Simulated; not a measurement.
BaAg2GeS4 single point

The input, for the program (plane waves, PAW):

```yaml
crystal:
  lattice:
    - [-3.442348, 3.442348, 4.041784]
    - [3.442348, -3.442348, 4.041784]
    - [3.442348, 3.442348, -4.041784]
  atoms:
    - { symbol: Ge, position: [0.5, 0.5, 0.0] }
    - { symbol: Ag, position: [0.75, 0.25, 0.5] }
    - { symbol: Ag, position: [0.25, 0.75, 0.5] }
    - { symbol: S, position: [0.5323, 0.5323, 0.3766] }
    - { symbol: S, position: [0.4677, 0.8443, 0.0] }
    - { symbol: S, position: [0.1557, 0.1557, 0.6234] }
    - { symbol: S, position: [0.8443, 0.4677, 0.0] }
    - { symbol: Ba, position: [0.0, 0.0, 0.0] }
  symmetry: { tolerance: 0.0003 }
kpoints:
  mp_grid: { grid: [5, 5, 5], shift: [0, 0, 0] }
  band_path:
    path:
      - [0.0, 0.0, 0.0]
      - [0.0, 0.0, 0.5]
      - [0.25, 0.25, 0.25]
      - [0.0, 0.5, 0.0]
      - [0.0, 0.0, 0.0]
      - [0.5, 0.5, -0.5]
      - [0.43134407, 0.56865593, -0.43134407]
      - [-0.43134407, 0.43134407, 0.43134407]
      - [0.0, 0.0, 0.0]
      - [0.0, 0.0, 0.5]
      - [-0.36268814, 0.36268814, 0.5]
    npoints: 6
magnetization:
  spin_polarized: false
scf:
  occupations: { method: methfessel_paxton, width: 0.0259 }
  lower_state_search: "off"
  max_iter: 200
hamiltonian:
  pseudopotentials: { kind: paw }
  xc: r2scan
basis:
  ecutwfc: 500
  fft_grid_basis: typed
output:
  forces: true
  stress: true
  eigenvalues: true
  bader: true
  populations: true
  elf: true
  write_potential: true
  volumetric_format: npy
  dos:
    e_range: [-12, 8]
    de: 0.05
    projected: { site_lists: { Ag: [Ag], Ba: [Ba], Ge: [Ge], S: [S] } }
checkpoint:
  read: saved_state
```

The run starts from an earlier solution of this cell. 

Excerpt of what it printed:

```
Pseudopotentials: kind: paw
Pseudopotential: Ge, paw, valence charge 14, recommended cutoff 500 eV (meta_gga), Ge.paw
Pseudopotential: Ag, paw, valence charge 19, recommended cutoff 500 eV (meta_gga), Ag.paw
Pseudopotential: S, paw, valence charge 6, recommended cutoff 500 eV (meta_gga), S.paw
Pseudopotential: Ba, paw, valence charge 10, recommended cutoff 500 eV (meta_gga), Ba.paw
Functional definition: r2SCAN
  exchange = r2scan_x(k0 = k0, k1 = k1, a1 = a1)
  correlation = r2scan_c
Crystal: 8 atoms, lattice volume = 191.577 Å³
Basis set: ecut = 500 eV, 4879 PW (Γ), exchange–correlation on 192×192×192 points (64 copies of the dense FFT grid, shifted against one another)
Bands: 52, of which v1, the nominal top of the filled ones, is band 43 counted from 1 (42 counted from 0)
Symmetry: 8 space group operations
Space group: I-42m (ITA 121), of the structure as read, at distance tolerance 1.7e-3 Å
k-points: 18 of 125 (time reversal used)
Initial density: read from a saved state, or passed on in memory by an earlier SCF of this step, an earlier step, the calling program or the single point that the run made first
Functional: x = r2scan, c = r2scan; τ floored in thin density (d = 2e-4 eV/Å³)
SCF iter   1: F=—  Δρ=8.37e-4  dr2=1.20e-3  dr2_τ=2.73e-4
SCF iter   2: F=—  S|Δr|=    0.00e0  Δρ=3.58e-4  dr2=1.34e-4  dr2_τ=5.67e-5
SCF iter   3: F=—  S|Δr|=    0.00e0  Δρ=1.59e-4  dr2=3.15e-5  dr2_τ=8.95e-6
SCF iter   4: F=—  S|Δr|=    0.00e0  Δρ=2.84e-5  dr2=1.56e-6  dr2_τ=1.09e-7
SCF iter   5: F=-29105.9638 eV  S|Δr|=    0.00e0  Δρ=6.92e-6  dr2=7.33e-8  dr2_τ=9.70e-9
Free energy (F): -29105.9638 eV
Harris-Foulkes:  -29105.9638 eV  (|F-HF|=5.36e-8)
Internal energy: -29105.9638 eV  (E = F + TS)
E sigma→0 (E₀):  -29105.9638 eV
Fermi energy:    8.5413 eV
--- Per-component energies (eV) ---
  E_band       = -1024.6037
  E_kinetic    = 1761.7706
  E_local      = -10387.9405  (includes V_loc(G=0)·N_el)
  E_nonlocal   = 758.3097
  E_hartree    = 4569.3317
  E_xc         = -948.0502
  E_vxc        = -1116.4138  (∫ρ·V_xc dr)
  E_paw        = -17574.6599  (= ΣΔE_a)
  E_vpaw       = -1245.4685  (= ΣTr[D̂ρ^β])
  E_aug_tail   = 0.0001  (compensation charges beyond the density's cutoff)
  E_vtau       = 66.4699  (kinetic-family band-sum trace: ∫τ·v_τ [+ j·A + Jᵃ·Aᵃ] dr)
  E_ewald      = -7282.2524
  E_core_change = -2.4730  (= ΣΔE_core)
  E_smearing   = 0.0000  (= −TS)
--- Forces (eV/Å), atoms counted from 1 ---
  atom   1  Ge     0.0000     0.0000     0.0000
  atom   2  Ag     0.0000     0.0000     0.0000
  atom   3  Ag     0.0000     0.0000     0.0000
  atom   4  S     -0.0108    -0.0108     0.0026
  atom   5  S     -0.0108     0.0108    -0.0026
  atom   6  S      0.0108     0.0108     0.0026
  atom   7  S      0.0108    -0.0108    -0.0026
  atom   8  Ba     0.0000     0.0000     0.0000
--- Stress (GPa, compression-positive) ---
       -0.9240       0.0000       0.0000
        0.0000      -0.9240       0.0000
        0.0000       0.0000      -0.2931
  P = ⅓ Tr σ = -0.7137 GPa (-7.137 kbar)
--- Bader charges: 8 sites ---
  site symbol  charge [e]  shift [e]
     0     Ge      1.4287     0.0072
     1     Ag      0.4088     0.0021
     2     Ag      0.4088     0.0021
     3      S     -0.9465     0.0008
     4      S     -0.9465     0.0008
     5      S     -0.9465     0.0008
     6      S     -0.9465     0.0008
     7     Ba      1.5397     0.0000
```

Origin: a database entry at a rescaled volume.

Time and hardware: the run behind this (8 atoms in its input) took 84 s on one thread (processor not recorded). The program was a development build.
